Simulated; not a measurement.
## ZnIn₂S₄, one structure, two calculations

Cell: a COD entry.

```cif
data_ZnIn2S4
_symmetry_space_group_name_H-M 'P-3m1'
_symmetry_Int_Tables_number 164
_cell_length_a 3.8500
_cell_length_b 3.8500
_cell_length_c 24.6800
_cell_angle_alpha 90.000
_cell_angle_beta 90.000
_cell_angle_gamma 120.000
loop_
_atom_site_label
_atom_site_type_symbol
_atom_site_symmetry_multiplicity
_atom_site_Wyckoff_symbol
_atom_site_fract_x
_atom_site_fract_y
_atom_site_fract_z
Zn Zn 2 d 0.3333 0.6667 0.5940
In3 In 2 c 0.0000 0.0000 0.2500
In5 In 2 d 0.3333 0.6667 0.0941
S7 S 2 d 0.3333 0.6667 0.1938
S9 S 2 d 0.3333 0.6667 0.9375
S11 S 2 d 0.3333 0.6667 0.6935
S13 S 2 d 0.3333 0.6667 0.4375
```

One atom of each set is listed.

First run. All values are calculated (DFT, PBE, plane waves and PAW, scalar-relativistic, 420 eV cutoff, Γ-centred 8×8×2 k-points, Fermi–Dirac smearing 0.02 eV), not measured.

```tsv
site	V_zz (10²¹ V/m²)	η
Zn	4.90	0.00
In3	3.43	0.00
In5	-0.018	0.00
S7	7.33	0.00
S9	-10.76	0.00
S11	0.14	0.00
S13	-7.45	0.00
```

Second run. The same atoms and settings, except that the mesh is 10×10×2 and the Fermi–Dirac smearing is 0.05 eV.

**Question.** Given the first result, estimate the second.

**Answer.** 

| site | V_zz | η | change of V_zz |
| --- | --- | --- | --- |
| Zn | 5.06 | 0.00 | +0.16 |
| In3 | 3.42 | 0.00 | -0.01 |
| In5 | -0.028 | 0.00 | -0.01 |
| S7 | 7.38 | 0.00 | +0.05 |
| S9 | -10.88 | 0.00 | -0.12 |
| S11 | 0.18 | 0.00 | +0.04 |
| S13 | -6.64 | 0.00 | +0.81 |

The largest change of V_zz is on S13, from -7.45 to -6.64. In per cent, |V_zz| changes by +3 on Zn, 0 on In, -11 to +1 on S (all sites that start above 2).

At this cell the PBE pressure is 6 GPa, so with PBE the cell would grow if it were relaxed. The largest force is 2.0 eV/Å, so the atoms aren't at the calculated equilibrium and relaxing them would move these values. Without spin–orbit coupling (the program notes it for In) the gradients can shift by some per cent, and by up to a factor of two, as the program warns. Semilocal functionals make gaps too small and can close them, so the real compound need not be a metal.

Of two timed runs behind this (inputs of 14 atoms), the shorter needed 43 s of wall time and the longer 53 s, on one thread of Arm Neoverse V2. Launch command: `dft run input.yaml --threads 1 --pin off --max-ram 2560MiB --backend cpu --events-out ev --progress --plain --runs-dir out`. The hosts were shared, so the times are rough. The program was a development build.
